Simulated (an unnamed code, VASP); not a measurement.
# TaC: VASP beside the unnamed code

run.py

```python
from ase import Atoms
from ase.calculators.vasp import Vasp
from ase.dft.bandgap import bandgap

atoms = Atoms(
    ['Ta', 'C'],
    cell=[[0.0, 2.223, 2.223], [2.223, 0.0, 2.223], [2.223, 2.223, 0.0]],
    scaled_positions=[[0.0, 0.0, 0.0], [0.5, 0.5, 0.5]],
    pbc=True,
)
calc = Vasp(
    directory='calc',
    xc='pbe',
    pp='PBE',
    setups='materialsproject',
    prec='Accurate',
    encut=520,
    ediff=1e-06,
    ismear=0,
    sigma=0.02,
    lreal=False,
    lasph=True,
    nelm=100,
    algo='Fast',
    isif=2,
    lwave=False,
    lcharg=False,
    kpts=[10, 10, 10],
    gamma=True,
    nbands=14,
)
atoms.calc = calc

print('energy (eV):', atoms.get_potential_energy())
print('free energy (eV):', atoms.get_potential_energy(force_consistent=True))
print('forces (eV/A):')
print(atoms.get_forces())
print('stress (eV/A^3, Voigt):', atoms.get_stress())
print('Fermi level (eV):', calc.get_fermi_level())
gap, top, bottom = bandgap(calc)
print('band gap (eV):', gap, 'from (spin, k, band)', top, 'to', bottom)
```

Contents of input.yaml:

```yaml
crystal:
  lattice:
    - [0.0, 2.223, 2.223]
    - [2.223, 0.0, 2.223]
    - [2.223, 2.223, 0.0]
  atoms:
    - { symbol: Ta, position: [0.0, 0.0, 0.0] }
    - { symbol: C, position: [0.5, 0.5, 0.5] }
hamiltonian:
  xc: pbe
  pseudopotentials: { kind: paw }
kpoints:
  mp_grid: { grid: [10, 10, 10] }
scf:
  occupations: { method: gaussian, width: 0.02 }
output:
  forces: true
  stress: true
  eigenvalues: true
```

Alike in both runs: task single point; functional PBE; k mesh 10 × 10 × 10; occupations gaussian, width 0.02 eV; no spin polarisation.

```csv
,VASP,unnamed code
version,VASP 6.6.1,unnamed code
potentials or method,"VASP PAW PBE potentials, release 64 (Ta_pv, C)",unnamed-code PAW
plane-wave cutoff (eV),520,420
valence electrons in the cell,15,17
```

The unnamed code gave:

- gap on the k mesh at the Fermi level (eV): none
- pressure (GPa): 6.6

What did VASP give for the same quantities?

gap on the k mesh at the Fermi level (eV): none; pressure (GPa): 7.3.

A gap of «none» marks a metal or a gap that the smearing closes. The functional is the same, so the differences come from potentials, cutoffs and numerics. The two sets of potentials don't hold the same shells in valence.

Caveats: the pressure holds a Pulay correction of +0.3 GPa for the finite cutoff (unnamed code). Spin-orbit coupling is left out, which matters for the levels of Ta.

Cost of the runs:

|  | VASP | unnamed code |
| --- | --- | --- |
| wall time | not given | 0.45 s |
| run on | 1 core | 2 threads |
| processor | Intel Xeon 6975P-C (Granite Rapids) | Intel Xeon 6975P-C (Granite Rapids) |
| launch command | `python run.py` | `dft run input.yaml --threads 2 --pin off --max-ram 5632MiB --backend cpu --events-out ev --progress --plain --runs-dir out` |

Each run was timed once on a shared host, so it is rough. A time includes anything else that the run computed. The unnamed code was a development build.
